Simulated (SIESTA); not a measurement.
Crystal: In2Au.

```
Au In
1.0
     0.00000    3.25100    3.25100
     3.25100    0.00000    3.25100
     3.25100    3.25100    0.00000
Au In
1 2
Direct
  0.00000 0.00000 0.00000
  0.75000 0.75000 0.75000
  0.25000 0.25000 0.25000
```

- Program: SIESTA 5.4.2
- Task: single point
- Functional: PBEsol
- Potentials or basis: PseudoDojo 0.4 standard (PBEsol files)
- Basis: DZP (energy shift 0.003 Ry; two zetas on semicore shells)
- Grid cutoff: 800 Ry
- Energy shift: 0.003 Ry
- k mesh: 7 × 7 × 7
- Occupations: fermi-dirac, width 0.05 eV
- Spin: no spin polarisation

On this cell: pressure 2.4 GPa; largest force zero by symmetry; band gap on the k mesh none (metal or under the smearing width).

The same run follows on a disturbed copy (atoms moved at random, drawn with an rms of 0.05 Å):

```
Au In
1.0
     0.00000    3.25100    3.25100
     3.25100    0.00000    3.25100
     3.25100    3.25100    0.00000
Au In
1 2
Direct
  0.00389 0.00091 0.00523
  0.74586 0.76692 0.74281
  0.24729 0.24960 0.23844
```

Question: What does the disturbed cell give?

Answer: The energy (extrapolated to zero smearing) moves by +11.2 meV/atom; pressure 2.8 GPa; largest force 0.567 eV/Å; band gap on the k mesh none (metal or under the smearing width).

Forces in eV/Å, atoms in the order of the input:
```
Au  -0.221 -0.516 -0.079
In  -0.125  0.204 -0.159
In   0.347  0.311  0.238
```

Stress tensor (GPa, compression positive):
```
2.93 0.87 0.18
0.87 2.66 1.01
0.18 1.01 2.92
```

Caveats: short orbitals over semicore shells can move pressures by several GPa; the basis of atomic orbitals isn't converged, which shifts pressures, moduli and gaps.

Of two timed runs behind this (PBEsol single point; inputs of 3 atoms), the shorter needed 2 min of wall time and the longer 2.2 min, on one thread of Arm Neoverse V1. Launch command of the longer: `siesta In2Au.fdf > In2Au.out 2>&1`. The hosts were shared, so the times are rough.
